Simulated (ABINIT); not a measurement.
# MnPt (P1) in ABINIT: single point with PBEsol

Aim: the single point of MnPt with PBEsol.

Everything below comes from runs of ABINIT 10.8.3 (patched build). Logs are shortened: lines on timing, memory, paths and dates and some standing lists are left out, and cuts for length are marked. The log counts tension as positive stress, the text compression.

### Step 1. The cell of the first run

The typed cell holds 2 atoms: a = 2.830 Å, b = 2.830 Å, c = 3.660 Å, α = 90.00°, β = 90.00°, γ = 90.00°.

### Step 2. Single point, PBEsol, collinear spin, ferromagnetic start (atoms moved at random, drawn with an rms of 0.05 Å)

Input file run.abi:

```
pp_dirpath "./"
pseudos "Pt.GGA_PBE-JTH.xml, Mn.GGA_PBE-JTH.xml"

acell 3*1.0
rprim
     5.3479249327     0.0000000000     0.0000000000
     0.0000000000     5.3479249327     0.0000000000
     0.0000000000     0.0000000000     6.9163976161
ntypat 2
znucl 78 25
natom 2
typat 1 2
xred
     0.5102200000     0.5071950000     0.5027750000
     0.0031230000     0.0042530000    -0.0090650000
chkprim 0
chksymtnons 0
tolsym 1.0e-6

ecut 26.0
pawecutdg 48.0
pawxcdev 0

kptopt 1
ngkpt 9 9 7
nshiftk 1
shiftk 0.0 0.0 0.0

ixc -116133

nband 18
occopt 3
tsmear 0.05 eV

nsppol 2
spinat
     0.0000000000     0.0000000000     0.0000000000
     0.0000000000     0.0000000000     4.0000000000

nstep 100
tolvrs 1.0e-9

iomode 3
prtwf 0
prteig 0
prtebands 0
prtden 1
prtvha 1
prtvclmb 1
prtpot 1
```

Potentials or basis: JTH PAW PBE v2.0.

Started as:

```sh
$ abinit run.abi > log 2>&1
```

run.abo:

```text
.Version 10.8.3 of ABINIT
 Symmetries : space group P1 (#  1); Bravais aP (primitive triclinic)
================================================================================
 Values of the parameters that define the memory need of the present run
     intxc =       0    ionmov =       0      iscf =      17    lmnmax =      18
     lnmax =       6     mgfft =      32  mpssoang =       3    mqgrid =    3001
     natom =       2  nloc_mem =       2    nspden =       2   nspinor =       1
    nsppol =       2      nsym =       1    n1xccc =       1    ntypat =       2
    occopt =       3   xclevel =       2
       mpw =        1272          nfft =       23328          nkpt =         284
 PAW method is used; the additional fine FFT grid is defined by:
   mgfftf=        45    nfftf =     58320
================================================================================
================================================================================

--------------------------------------------------------------------------------
------------- Echo of variables that govern the present computation ------------
--------------------------------------------------------------------------------
 -outvars: echo values of preprocessed input variables --------
            acell      1.0000000000E+00  1.0000000000E+00  1.0000000000E+00 Bohr
              amu      1.95080000E+02  5.49380500E+01
          chkprim           0
      chksymtnons           0
             ecut      2.60000000E+01 Hartree
                       outvar_i_n : Printing only first  50 k-points.
              ixc     -116133
                       outvar_i_n : Printing only first  50 k-points.
         kptrlatt        9    0    0      0    9    0      0    0    7
          kptrlen      4.81313244E+01
            natom           2
            nband          18
            ngfft          27      27      32
          ngfftdg          36      36      45
             nkpt         284
           nspden           2
           nsppol           2
            nstep         100
             nsym           1
           ntypat           2
                       prtocc : prtvol=0, do not print more k-points.
                       1.000000  1.000000  1.000000  1.000000  1.000000  1.000000
                       1.000000  1.000000  1.000000  1.000000  1.000000  1.000000
                       1.000000  0.000000  0.000000  0.000000  0.000000  0.000000
                       1.000000  1.000000  1.000000  1.000000  1.000000  1.000000
                       1.000000  1.000000  1.000000  1.000000  1.000000  1.000000
                       1.000000  0.000000  0.000000  0.000000  0.000000  0.000000
[... 142 lines left out ...]
                       1.000000  1.000000  1.000000  1.000000  1.000000  1.000000
                       1.000000  0.000000  0.000000  0.000000  0.000000  0.000000
                       prtocc : prtvol=0, do not print more k-points.
           occopt           3
        pawecutdg      4.80000000E+01 Hartree
         pawxcdev           0
        prtebands           0
           prteig           0
           prtpot           1
         prtvclmb           1
           prtvha           1
            prtwf           0
            rprim      5.3479249327E+00  0.0000000000E+00  0.0000000000E+00
                       0.0000000000E+00  5.3479249327E+00  0.0000000000E+00
                       0.0000000000E+00  0.0000000000E+00  6.9163976161E+00
          spgroup           1
           spinat      0.0000000000E+00  0.0000000000E+00  0.0000000000E+00
                       0.0000000000E+00  0.0000000000E+00  4.0000000000E+00
           tolsym      1.00000000E-06
           tolvrs      1.00000000E-09
           tsmear      1.83746611E-03 Hartree
            typat      1  2
           useylm           1
                       outvars : Printing only first  50 k-points.
           xangst      1.4439225990E+00  1.4353618490E+00  1.8401564987E+00
                       8.8380899940E-03  1.2035989992E-02 -3.3177899977E-02
            xcart      2.7286182592E+00  2.7124407862E+00  3.4773918114E+00
                       1.6701569565E-02  2.2744724739E-02 -6.2697144390E-02
             xred      5.1022000000E-01  5.0719500000E-01  5.0277500000E-01
                       3.1230000000E-03  4.2530000000E-03 -9.0650000000E-03
            znucl       78.00000   25.00000

================================================================================

 chkinp: Checking input parameters for consistency.

[... 110 lines left out ...]
pressure_GPa:  -3.0862E+00
xred      :
- [  5.1022E-01,   5.0719E-01,   5.0277E-01, Pt]
- [  3.1230E-03,   4.2530E-03,  -9.0650E-03, Mn]
cartesian_forces: # hartree/bohr
- [ -1.60173582E-03,  -6.39686809E-04,  -6.13700684E-03, ]
- [  1.60173582E-03,   6.39686809E-04,   6.13700684E-03, ]
force_length_stats: {min:   6.37476351E-03, max:   6.37476351E-03, mean:   6.37476351E-03, }
...

 Integrated electronic and magnetization densities in atomic spheres:
 ------------------------------------------------------------------------------------------------------------
 Radius=ratsph(iatom), smearing ratsm=  0.0000. Diff(up-dn)=approximate z local magnetic moment.
    Atom    Radius    up_density   dn_density  Total(up+dn)  Diff(up-dn)
    1 Pt   2.51622     4.504742     4.153391      8.658132     0.351351
    2 Mn   2.11192     8.352891     4.743947     13.096838     3.608945
 ------------------------------------------------------------------------------------------------------------
  Sum:                12.857633     8.897338     21.754971     3.960296
 Total magnetization (from the atomic spheres):                3.960296
 Total magnetization (exact up - dn):                          4.147897

================================================================================

 ----iterations are completed or convergence reached----

 Mean square residual over all n,k,spin=   22.137E-09; max=  37.106E-06
 reduced coordinates (array xred) for    2 atoms
       0.510220000000      0.507195000000      0.502775000000
       0.003123000000      0.004253000000     -0.009065000000
 rms dE/dt=  2.5078E-02; max dE/dt=  4.2573E-02; dE/dt below (all hartree)
    1       0.008640455657      0.003473354124      0.042573484442
    2      -0.008491470220     -0.003368639951     -0.042318474526

 cartesian coordinates (angstrom) at end:
    1      1.44392259902287     1.43536184902867     1.84015649874355
    2      0.00883808999402     0.01203598999186    -0.03317789997735

 cartesian forces (hartree/bohr) at end:
    1     -0.00160173582202    -0.00063968680948    -0.00613700684089
    2      0.00160173582202     0.00063968680948     0.00613700684089
 frms,max,avg= 3.6804714E-03 6.1370068E-03  -1.393E-05 -9.790E-06 -1.844E-05 h/b

 cartesian forces (eV/Angstrom) at end:
    1     -0.08236456757494    -0.03289401830334    -0.31557758008899
    2      0.08236456757494     0.03289401830334     0.31557758008899
 frms,max,avg= 1.8925745E-01 3.1557758E-01  -7.163E-04 -5.034E-04 -9.480E-04 e/A
 length scales=  1.000000000000  1.000000000000  1.000000000000 bohr
              =  0.529177210544  0.529177210544  0.529177210544 angstroms
 Fermi (or HOMO) energy (hartree) =   0.30935   Average Vxc (hartree)=  -0.44793
 Magnetization (Bohr magneton)=  4.14789196E+00
 Total spin up =  1.45739460E+01   Total spin down =  1.04260540E+01
 Eigenvalues (hartree) for nkpt= 284  k points, SPIN UP:
 kpt#   1, nband= 18, wtk=  0.00176, kpt=  0.0000  0.0000  0.0000 (reduced coord)
  -2.65743   -1.51168   -1.51167   -1.51164   -0.03533    0.08685    0.09320    0.18880
   0.18888    0.21397    0.23672    0.26093    0.29392    0.30606    0.30617    0.41513
   0.68452    0.69543
      occupation numbers for kpt#   1
   1.00000    1.00000    1.00000    1.00000    1.00000    1.00000    1.00000    1.00000
   1.00000    1.00000    1.00000    1.00000    0.99977    0.85658    0.84913    0.00000
   0.00000    0.00000
 prteigrs : prtvol=0 or 1, do not print more k-points.

 Eigenvalues (hartree) for nkpt= 284  k points, SPIN DOWN:
 kpt#   1, nband= 18, wtk=  0.00176, kpt=  0.0000  0.0000  0.0000 (reduced coord)
  -2.50996   -1.36781   -1.36648   -1.36647   -0.02106    0.11286    0.11347    0.22412
   0.22419    0.27045    0.32565    0.36879    0.40222    0.40609    0.40618    0.43346
   0.71604    0.71617
      occupation numbers for kpt#   1
   1.00000    1.00000    1.00000    1.00000    1.00000    1.00000    1.00000    1.00000
   1.00000    1.00000    0.00014    0.00000    0.00000    0.00000    0.00000    0.00000
   0.00000    0.00000
 prteigrs : prtvol=0 or 1, do not print more k-points.

--- !EnergyTerms
iteration_state     : {dtset: 1, }
comment             : Components of total free energy in Hartree
kinetic             :  2.04285947632494E+01
hartree             :  2.65963743829381E+01
xc                  : -6.54997866767807E+00
Ewald energy        : -9.96007650250929E+01
psp_core            :  7.80212337279289E+00
local_psp           : -7.49669030459660E+01
PAW spherical_terms : -5.54132454071167E+00
internal            : -1.31831878760468E+02
'-kT*entropy'       : -4.45661717718661E-04
total_energy        : -1.31832324422186E+02
total_energy_eV     : -3.58734029955758E+03
...

--- !EnergyTermsDC
iteration_state     : {dtset: 1, }
comment             : '"Double-counting" decomposition of free energy'
band_energy         : -1.05551040903455E+01
Ewald energy        : -9.96007650250929E+01
psp_core            :  7.80212337279289E+00
xc_dc               : -2.49974681404996E+01
PAW spherical_terms : -4.48067688409769E+00
internal            : -1.31831890767243E+02
'-kT*entropy'       : -4.45661717718661E-04
total_energy_dc     : -1.31832336428961E+02
total_energy_dc_eV  : -3.58734062627856E+03
...

--- !EnergyTermsWithPAWCore
iteration_state     : {dtset: 1, }
comment             : 'Components of total free energy, including PAW core contributions'
Total energy        : -1.95662241404026E+04
Total energy DC     : -1.95662241524093E+04
Total energy (eV)   : -5.32424082459932E+05
Total energy DC (eV): -5.32424082786653E+05
...

 Cartesian components of stress tensor (hartree/bohr^3)
  sigma(1 1)=  5.71184654E-05  sigma(3 2)= -1.31908856E-06
  sigma(2 2)=  5.67950934E-05  sigma(3 1)= -3.29919470E-06
  sigma(3 3)=  2.00778004E-04  sigma(2 1)= -3.60800022E-07

-Cartesian components of stress tensor (GPa)         [Pressure= -3.0862E+00 GPa]
- sigma(1 1)=  1.68048327E+00  sigma(3 2)= -3.88089254E-02
- sigma(2 2)=  1.67096934E+00  sigma(3 1)= -9.70656593E-02
- sigma(3 3)=  5.90709281E+00  sigma(2 1)= -1.06151031E-02

== END DATASET(S) ==============================================================
================================================================================

 -outvars: echo values of variables after computation  --------
            acell      1.0000000000E+00  1.0000000000E+00  1.0000000000E+00 Bohr
           etotal     -1.3183233643E+02
            fcart     -1.6017358220E-03 -6.3968680948E-04 -6.1370068409E-03
                       1.6017358220E-03  6.3968680948E-04  6.1370068409E-03
            rprim      5.3479249327E+00  0.0000000000E+00  0.0000000000E+00
                       0.0000000000E+00  5.3479249327E+00  0.0000000000E+00
                       0.0000000000E+00  0.0000000000E+00  6.9163976161E+00
           strten      5.7118465379E-05  5.6795093441E-05  2.0077800356E-04
                      -1.3190885631E-06 -3.2991947012E-06 -3.6080002181E-07
           xangst      1.4439225990E+00  1.4353618490E+00  1.8401564987E+00
                       8.8380899940E-03  1.2035989992E-02 -3.3177899977E-02
             xred      5.1022000000E-01  5.0719500000E-01  5.0277500000E-01
                       3.1230000000E-03  4.2530000000E-03 -9.0650000000E-03
 Calculation completed.
```

Wall time 11 min (1 thread of Arm Neoverse V2, shared host); peak memory 0.44 GiB.

Results:

```yaml
Free_energy: -3587.3406 eV
Pressure: -3.1 GPa
Largest_force: 0.328 eV/Å
Band_gap_on_the_k_mesh: none (metal or under the smearing width)
Net_moment: 4.15 μB per cell
Site_moments: Pt +0.35; Mn +3.61 μB
Valence_electrons_inside_the_program's_atomic_spheres: Pt 8.66; Mn 13.10
```

Forces on the atoms (eV/Å):
```
Pt  -0.082 -0.033 -0.316
Mn   0.082  0.033  0.316
```

Stress tensor (GPa, compression positive):
```
-1.68  0.01  0.10
 0.01 -1.67  0.04
 0.10  0.04 -5.91
```

Levels at points of the mesh, in eV from the Fermi level:
Spin up:
```tsv
k point	band 12	band 13	band 14	band 15	band 16	band 17	band 18
(0.00, 0.00, 0.00)	-1.32	-0.42	-0.09	-0.09	2.88	10.21	10.51
```
Spin down:
| k point | band 8 | band 9 | band 10 | band 11 | band 12 | band 13 |
| --- | --- | --- | --- | --- | --- | --- |
| (0.00, 0.00, 0.00) | -2.32 | -2.32 | -1.06 | 0.44 | 1.62 | 2.53 |

Caveat: the PAW data sets were made with another functional, which shifts forces and pressure a little. Spin-orbit coupling is left out, which matters for the levels of Pt.
